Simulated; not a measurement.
**TaO₂: how the energy converges with the cutoff**

TaO₂, P1, a = 5.022 Å, b = 4.949 Å, c = 2.894 Å, α, β, γ = 90.8°, 89.5°, 90.2°. The program: PBEsol, PAW, cutoff varied, Γ-centred 6×6×10 mesh on 6 atoms, Gaussian smearing 0.10 eV; no spin polarisation. Single points at one geometry with displaced atoms, the cutoff alone changed; ΔE is the energy at zero smearing over the run at 600 eV. The runs up to 350 eV lie under the cutoff recommended for these PAW datasets.

```tsv
cutoff (eV)	ΔE (meV/atom)
200	4526.46
250	1241.24
300	313.84
350	64.36
420	?
```

Assume ΔE falls exponentially with the cutoff, fit y = ln ΔE against x, the cutoff in eV, to the other rows, and predict the missing value.

y = 8.418, 7.124, 5.749, 4.164. Means x = 275.0, y = 6.3637; Σ(Δx)² = 12500, ΣΔxΔy = -353.4; the slope is their ratio. y = 14.14 − 0.02827 x, a factor of ten per 81 eV. At 420 eV this gives ΔE = 9.65 meV/atom. The run gave 4.37, a ratio of 2.21. Between neighbouring rows the decay runs from a factor of ten per 60 eV to one per 89 eV, so one exponential is only a rough guide.

Cost: 6 runs of about 2.5 core-minutes in all, on Oxide Virtual Turin-like Processor (Zen 5) (shared hosts).